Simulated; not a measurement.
**AlGaN2: a line through an energy map**

An exercise on one series of results from a longer session: the logs are not shown, and one member is left open.

Computed with an electronic-structure code (DFT PBEsol, scalar-relativistic, plane waves, PAW, unless a step's input says otherwise).

9 further runs of the same task are left out: 9 set aside as unsound or not needed.

## Starting point

The structure is tetragonal, space group P-4m2 (No. 115). Conventional cell: a = 3.143 Å, b = 3.143 Å, c = 4.423 Å, α = 90.00°, β = 90.00°, γ = 90.00°. Al (site symmetry -4m2) has 4 N at 1.90 Å as nearest neighbours. Ga (site symmetry -4m2) is surrounded by 4 N at 1.95 Å. N (site symmetry 2mm) has 2 Al at 1.90 Å and 2 Ga at 1.95 Å as nearest neighbours.

As a file:

```cif
data_structure
_symmetry_space_group_name_H-M 'P 1'
_symmetry_Int_Tables_number 1
_cell_length_a 3.1427
_cell_length_b 3.1427
_cell_length_c 4.4229
_cell_angle_alpha 90.000
_cell_angle_beta 90.000
_cell_angle_gamma 90.000
_cell_volume 43.68
loop_
_atom_site_label
_atom_site_type_symbol
_atom_site_fract_x
_atom_site_fract_y
_atom_site_fract_z
_atom_site_occupancy
Al1 Al 0.50000 0.50000 0.50000 1
Ga1 Ga 0.00000 0.00000 0.00000 1
N1 N 0.50000 0.00000 0.73965 1
N2 N 0.00000 0.50000 0.26035 1
```

It goes back to an entry of the Materials Project, which need not be the stable form.

It is the result of an earlier relaxation at this level (volume 10.92 Å³/atom; gap on the mesh: 2.78 eV).

## Plan of the line

The energy is mapped over a normal mode and a strain (zone-centre modes of the cell shown) (x along [1 0 0], y along [0 1 0], z along [0 0 1] of the conventional cell).

The axes are (1) amplitude of mode 4 (252 cm⁻¹), largest displacement in the unstrained cell: 11 values from −0.149 Å; (2) strain +e along z and -e/2 along x and y: 7 values from −7.00 %.

Nothing else is relaxed (the pattern is fixed in fractional coordinates). Energies count from the relaxed high-symmetry cell. Points are written as (first, second).

The modes come from a phonon run on the reference cell, made beforehand.

Displacement patterns for an amplitude of 1 (Å):

| atom | x1 | y1 | z1 |
| --- | --- | --- | --- |
| Al1 | 1.000 | 0.000 | 0.000 |
| Ga2 | -0.540 | 0.000 | 0.000 |
| N3 | -0.100 | 0.000 | 0.000 |
| N4 | 0.863 | 0.000 | 0.000 |

The first run:

input.yaml

```yaml
crystal:
  lattice:
    - [3.2160343142, 0.0, 0.0]
    - [0.0, 3.2160343142, 0.0]
    - [0.0, 0.0, 4.2163645955]
  atoms:
    - { symbol: Al, position: [0.4525878349, 0.5, 0.5] }
    - { symbol: Ga, position: [0.0256098193, 0.0, 0.0] }
    - { symbol: "N", position: [0.5047512605, 0.0, 0.7396491362] }
    - { symbol: "N", position: [-0.0409003483, 0.5, 0.2603508638] }
basis:
  ecutwfc: 520.0
kpoints:
  mp_grid: { grid: [8, 8, 6] }
hamiltonian:
  xc: pbesol
scf:
  occupations: { method: gaussian, width: 0.05 }
output:
  forces: true
  stress: true
  eigenvalues: true
```

Run with:

```bash
$ dft run input.yaml --threads 1 --pin off --max-ram 2048MiB --backend cpu --events-out ev --progress --plain --runs-dir out
```

Among the steps run: Point (−0.149 Å, −4.67 %); The run at (−0.149 Å, −2.33 %); Grid point (−0.149 Å, 0.00 %); Point (−0.149 Å, 2.33 %); The run at (−0.149 Å, 4.67 %); Point (−0.149 Å, 7.00 %).

One of the session's tables, all rows but one given; the rest of the session is left out.

It belongs to the step «The line in numbers». 

```
strain +e along z and -e/2 along x and y (%)  energy (meV)  slope (meV per %)  pressure (GPa)  band gap on the k-mesh (eV)  largest force on an atom (eV/Å)
                                       −7.00           288                −33           −0.38                         2.62                             1.53
                                       −4.67           221                −25           −0.28                         2.70                             1.47
                                       −2.33           173                −15           −0.22                         2.70                             1.40
                                        0.00             ?                  ?               ?                            ?                                ?
                                        2.33           155                  9           −0.19                         2.62                             1.26
                                        4.67           192                 24           −0.18                         2.56                             1.19
                                        7.00           266                 40           −0.16                         2.48                             1.12
```

Estimate the missing values for strain +e along z and -e/2 along x and y (%) = 0.00.

Worked estimate for «energy (meV)». A straight line through the neighbours (−2.33, 173) and (2.33, 155) gives 173 + (155 − 173) × (0.00 − −2.33) / (2.33 − −2.33) = 164; a parabola fitted to 4 rows on both sides gives 150.

As computed: energy (meV): 150; slope (meV per %): −4; pressure (GPa): −0.20; band gap on the k-mesh (eV): 2.66; largest force on an atom (eV/Å): 1.33. In «energy (meV)» the line misses by +14 and the parabola by +0.

Energies count from the relaxed high-symmetry cell. Rows without a step come from runs not printed here or follow by symmetry. Slopes come from the forces (and the stress, where the cell changes), not from differences of energies.

Timing: 8 timed runs behind this (inputs of 4 atoms) needed 9.1 s to 6.3 min of wall time each (median 11 s), on one thread of Arm Neoverse V2. Among them: PBEsol single point (6 runs), 9.1 to 13 s each; PBEsol cell relaxation, 21 s. The times give a sense of scale, and aren't a controlled comparison. The hosts were shared with other jobs. The program was a development build.
